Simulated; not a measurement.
Runs of the program on Si. It takes space group P6_3/mmc (No. 194, hexagonal). The conventional cell has a = 3.831 Å, b = 3.831 Å, c = 6.333 Å, α = 90.00°, β = 90.00°, γ = 120.00°. Si (site symmetry 3m) has 4 Si at 2.35 to 2.37 Å as nearest neighbours. This isn't the form of Si at room conditions, which is diamond.

```csv
task,level,cell,cutoff (eV),smearing,points for each segment of the path,gap on the mesh (eV),pressure (GPa),relaxed volume (Å³/atom),largest force (eV/Å)
relaxation of cell and atoms,revPBE+D3(BJ),relaxed,420,fermi-dirac 0.05 eV,-,0.40,0.0,19.61,-
band structure,r2SCAN,as given,500,fermi-dirac 0.05 eV,14,0.60,(b),-,-
band structure,RPBE,as given,420,fermi-dirac 0.05 eV,14,0.48,3.0,-,0.01
single point,PBE,as given,420,gaussian 0.021 eV,-,0.42,1.4,-,0.01
single point,PBE,as given,420,gaussian 0.016 eV,-,0.42,1.4,-,0.01
single point,PBE,as given,420,gaussian 0.025 eV,-,0.42,1.4,-,0.01
relaxation of cell and atoms,BLYP+D4,relaxed,420,fermi-dirac 0.05 eV,-,(a),0.0,19.94,-
relaxation of cell and atoms,BLYP,relaxed,420,fermi-dirac 0.05 eV,-,(c),0.0,21.16,-
```

Alike in all rows: potentials or basis built-in PAW; no spin polarisation; k mesh 8 × 8 × 4.

Question: Estimate the missing entries.

Answer: (a) 0.64; (b) 0.2; (c) 0.74.

Caveats: the PAW data sets come from PBE, with cores solved anew for the run's functional, which leaves a small shift of forces and pressure (some runs); the plane-wave basis is chosen anew once the cell has moved, so the energies of steps on either side of that aren't comparable (some runs).

A k mesh can miss the band edges.

Wall times with 4 atoms in the input: PBE single point (3 runs), 1.2 s each; revPBE+D3(BJ) cell relaxation, 6.6 s; RPBE band structure, 6.7 s; BLYP cell relaxation, 7 s; BLYP+D4 cell relaxation, 7.5 s; r2SCAN band structure, 8.3 s. They ran on one thread of Intel Xeon at 2.3 GHz. Launch command: `dft run input.yaml --threads 1 --pin off --max-ram 3584MiB --backend cpu --events-out ev --progress --plain --runs-dir out`. Each time covers all that its run computed. The hosts were shared, and the program was a development build.
